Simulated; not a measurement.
# Two states of CuF2

```xyz
6
Lattice="4.5628 0.0000 0.0000 0.0000 4.5131 0.0000 -0.3833 0.0000 3.2780" Properties=species:S:1:pos:R:3 pbc="T T T"
Cu    0.0000    0.0000    0.0000
Cu    2.0897    2.2566    1.6390
F     1.3520    1.3539    0.1442
F     0.7378    3.6105    1.4948
F     2.8275    3.1592    3.1338
F     3.4417    0.9026    1.7832
```

Method: PBE; PAW, plane waves to 420 eV, 4×4×6 (shifted by 0, 0.5, 0.5 steps) mesh, gaussian occupations (width 0.1748 eV), atoms fixed.

State A: Cu1 up, Cu2 down (collinear spin). State B: Cu1 up, Cu2 up (collinear spin).

Problem. Which state is lower, and how do they differ?

Solution. State A is lower by 10.5 meV an atom at zero smearing; in free energy at this smearing B lies +9.5 meV an atom from A.

| state | free energy (meV/atom) | largest moment in a small sphere (μB) | net moment (μB/cell) | gap on mesh (eV) | pressure (GPa) | largest force (eV/Å) |
| --- | --- | --- | --- | --- | --- | --- |
| A | 0.0 | 0.62 | 0.00 | 0.40 | 7.9 | 0.27 |
| B | 9.5 | 0.72 | 1.96 | 0.09 (under the smearing) | 8.5 | 0.36 |

Origin: a database entry at a rescaled volume. Caveats: wide smearing; the gap is not wide against the smearing; the k mesh is coarse if the cell is a metal.

Of two timed runs behind this (inputs of 6 atoms), the shorter took 36 s of wall time and the longer 44 s, on one thread (processor not recorded). The program was a development build.
